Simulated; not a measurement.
TaS2 under changes of volume

One of the cells (20.191 Å³/atom); the others are scaled copies at fixed shape and fractional positions:

```xyz
6
Lattice="3.3385 0.0000 0.0000 -1.6693 2.8912 0.0000 0.0000 0.0000 12.5511" Properties=species:S:1:pos:R:3 pbc="T T T"
Ta    0.0000    0.0000    9.4133
Ta    0.0000    0.0000    3.1378
S     0.0000    1.9275    4.6874
S     1.6693    0.9637   10.9630
S     1.6693    0.9637    7.8637
S     0.0000    1.9275    1.5881
```

The cell is a database's computed one.

* Program: an electronic-structure code
* Functional: BLYP
* Dispersion: D3(BJ)
* Potentials or basis: built-in PAW
* Cutoff: 420 eV (not typed: the program's choice for these potentials)
* k mesh: 9 × 9 × 3
* Occupations: fermi-dirac, width 0.05 eV
* Spin: no spin polarisation

```csv
volume (Å³/atom),energy over the lowest point (meV/atom),pressure (GPa),largest force (eV/Å)
18.980,27.99,8.3,1.588
19.384,11.19,5.1,1.211
19.788,?,?,?
20.191,0.00,-0.4,0.536
20.595,4.13,-2.8,0.235
20.999,13.89,-4.9,0.045
21.403,28.71,-6.8,0.305
```

What does the run at 19.788 Å³/atom give?

Energy over the lowest point 2.12 meV/atom; pressure 2.2 GPa; largest force 0.861 eV/Å.

Worked out: A Birch-Murnaghan fit of order 3 (a polynomial in V^(-2/3)) to the other rows has its minimum at 20.12 Å³/atom with B0 = V·E''(V) = 126 GPa and B' = 4.3 at fixed shape and positions, which overstates the stiffness. It gives 2.12 meV/atom at 19.788 Å³/atom, against the run's 2.12, and -dE/dV = 2.2 GPa, against 2.2.

Energies are extrapolated to zero smearing.

Caveats: the PAW data sets come from PBE, with cores solved anew for the run's functional, which leaves a small shift of forces and pressure; forces of over 1 eV/Å show positions far from the minimum, so gaps and moduli don't describe the material at rest (some runs).

Run times: 7 timed runs behind this (BLYP+D3(BJ) single point; inputs of 6 atoms) needed 1.7 to 5.2 s of wall time each (median 1.8 s), on 2 threads of Intel Xeon Platinum 8581C (Emerald Rapids). Launch command: `dft run input.yaml --threads 2 --pin off --max-ram 5120MiB --backend cpu --events-out ev --progress --plain --runs-dir out`. The hosts were shared, and the program was a development build.
